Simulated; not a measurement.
## YC2: a fit and a missing row

YC2, I4/mmm, a = 3.623 Å, c = 6.152 Å. The structure is a COD entry; whether it is the stable form wasn't checked. The program: PBEsol, PAW, 420 eV, Γ-centred 16×16×16 mesh on 3 atoms, Gaussian smearing 0.10 eV; no spin polarisation. Shape and atoms are relaxed at each volume; pressure is positive in compression.

```tsv
V (Å³/atom)	P (GPa)
11.843	20.06
12.247	13.75
12.650	8.40
13.054	3.86
13.458	0.00
13.862	?
14.265	-6.04
14.804	-9.07
```

Problem. Take V0 = 13.458 Å³/atom, fit the third-order Birch–Murnaghan form to the other rows, and predict the missing pressure.

Solution. With the Eulerian strain f = ½[(V0/V)^(2/3) − 1] and y = P/[3f(1 + 2f)^(5/2)], the form is the line y = B0 + 1.5 B0 (B0′ − 4) f. Rows (f, y): 0.04448, 121.5; 0.03244, 120.7; 0.02107, 119.9; 0.01026, 119.2; -0.01904, 116.5; -0.03079, 115.1. Means f = 0.009737, y = 118.82; Σ(Δf)² = 0.004322, ΣΔfΔy = 0.3658; the slope is their ratio. y = 118.0 + 84.63 f GPa, so B0 = 118.0 GPa and B0′ = 4 + 2 × (84.63)/(3 × 118.0) = 4.48. At V = 13.862, f = -0.00976, y = 117.17 and P = -3.27 GPa. The run gave -3.28 GPa, so the fit is 0.01 GPa too high, within the rms miss on the fitted rows (0.02 GPa).

Wall times with 3 atoms in the input, where recorded: PBEsol fixed-volume relaxation (7 runs), 38 to 43 s each; PBEsol cell relaxation, 78 s. They ran on one thread of Arm Neoverse V2. Each time covers all that its run computed. The hosts were shared with other jobs. The program was a development build.
